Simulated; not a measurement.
Sensitivity of the gradients in TlF3 to the input

Cell: a Materials Project structure (computed, not necessarily an observed phase), atoms as given.

```cif
data_TlF3
_symmetry_space_group_name_H-M 'Pnma'
_symmetry_Int_Tables_number 62
_cell_length_a 5.9332
_cell_length_b 7.0065
_cell_length_c 4.8001
_cell_angle_alpha 90.000
_cell_angle_beta 90.000
_cell_angle_gamma 90.000
loop_
_atom_site_label
_atom_site_type_symbol
_atom_site_symmetry_multiplicity
_atom_site_Wyckoff_symbol
_atom_site_fract_x
_atom_site_fract_y
_atom_site_fract_z
Tl Tl 4 c 0.6298 0.7500 0.9598
F5 F 8 d 0.1636 0.4333 0.3424
F9 F 4 c 0.5337 0.2500 0.6279
```

One atom of each set is listed.

Reference run. The numbers come from a DFT calculation (PBE, plane waves and PAW, scalar-relativistic, 420 eV cutoff, Γ-centred 4×4×5 k-points, Fermi–Dirac smearing 0.02 eV).

Question: The input is changed as follows: `total_charge`: not typed → 1; `kpoints.mp_grid.grid`: [4, 4, 5] → [2, 2, 2]. What happens to V_zz (10²¹ V/m²) and η?

Answer: 

```tsv
site	V_zz reference	η reference	V_zz changed	η changed
Tl	-14.63	0.06	-14.05	0.09
F5	-11.51	0.14	-8.48	0.19
F9	14.73	0.56	11.53	0.04
```

The largest change of V_zz is on F9, from 14.73 to 11.53. In per cent, |V_zz| changes by -4 on Tl, -26 to -22 on F (all sites that start above 2). Where |V_zz| stays above 0.1, η moves most on F9, from 0.56 to 0.04. The changed cell holds a charge of +1 on a uniform background, so it isn't the neutral crystal. It has an odd number of electrons and no spin polarisation, so the extra carrier is shared by both spins and spread out, where a real one carries spin and can localise. The gap no longer holds the Fermi energy in the changed run, so its gradients also hang on the k-mesh and the smearing. SCF iterations: 8 and 9. In the changed run the k-mesh is coarser than the standard one, so its values aren't converged ones.

On the reference run: At this cell the PBE pressure is 6 GPa, so with PBE the cell would grow if it were relaxed. The entry's cell may itself be off. Spin–orbit coupling is left out, which by the program's warning shifts gradients at and beside heavy atoms such as Tl by some per cent, and by up to a factor of two.

Run times: of two timed runs behind this (inputs of 16 atoms), the shorter took 11 s of wall time and the longer 29 s, on one thread of AMD EPYC 7R43 (Zen 3). Launch command: `dft run input.yaml --threads 1 --pin off --max-ram 2560MiB --backend cpu --events-out ev --progress --plain --runs-dir out`. The hosts were shared, so the times are rough. The program was a development build.
